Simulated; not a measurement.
AlAs: zone-centre modes at 18 GPa

Method: DFT PBEsol, scalar-relativistic, plane waves, PAW. Settings: 420 eV plane-wave cutoff, Γ-centred 12×12×6 mesh, fixed occupations. No spin polarisation. Phonons by linear response, acoustic sum rule imposed.

The cell, relaxed at 18 GPa:
```yaml
crystal:
  lattice:
    - [3.77301, 0.00000, 0.00000]
    - [-1.88650, 3.26752, 0.00000]
    - [0.00000, 0.00000, 6.22828]
  atoms:
    - { symbol: Al, position: [0.33333, 0.66667, 0.00147] }
    - { symbol: Al, position: [0.66667, 0.33333, 0.50147] }
    - { symbol: As, position: [0.33333, 0.66667, 0.37453] }
    - { symbol: As, position: [0.66667, 0.33333, 0.87453] }
```

Other phases may be more stable at this pressure. The run warned that the force constants aren't converged on this k mesh, so the frequencies and all that is formed from them are rough.

Optical modes at Γ (transverse, no macroscopic field); i marks an imaginary frequency:
| frequency (cm⁻¹) | degeneracy | IR intensity of the level ((D/Å)²/amu) |
| --- | --- | --- |
| 18 | 2 | 0.00 |
| 235 | 1 | 0.00 |
| 428 | 2 | 18.32 |
| 428 | 2 | 0.00 |
| 428 | 1 | 10.98 |
| 439 | 1 | 0.00 |

All 9 optical modes at Γ are real: no displacement of atoms at fixed cell lowers the energy to second order. Strains and modes at other wave vectors aren't tested by this run.

- Electronic dielectric constant ε∞ (principal values): 8.94, 8.94, 9.41
- Static dielectric constant ε0 (principal values): 10.3, 10.3, 11.1
- Refractive index √ε∞, mean: 3.02
- Kohn–Sham gap on the mesh: 1.52 eV
- Cost: 8.5 min on 1 thread of Arm Neoverse V1, on a shared host, peak memory 1.8 GiB

Born effective charges (e):
```csv
atom,Z*xx,Z*yy,Z*zz,mean
Al (atom 1),1.98,1.98,2.17,2.05
As (atom 3),-1.98,-1.98,-2.17,-2.05
```

This wurtzite form isn't the usual stable structure of the compound at low pressure.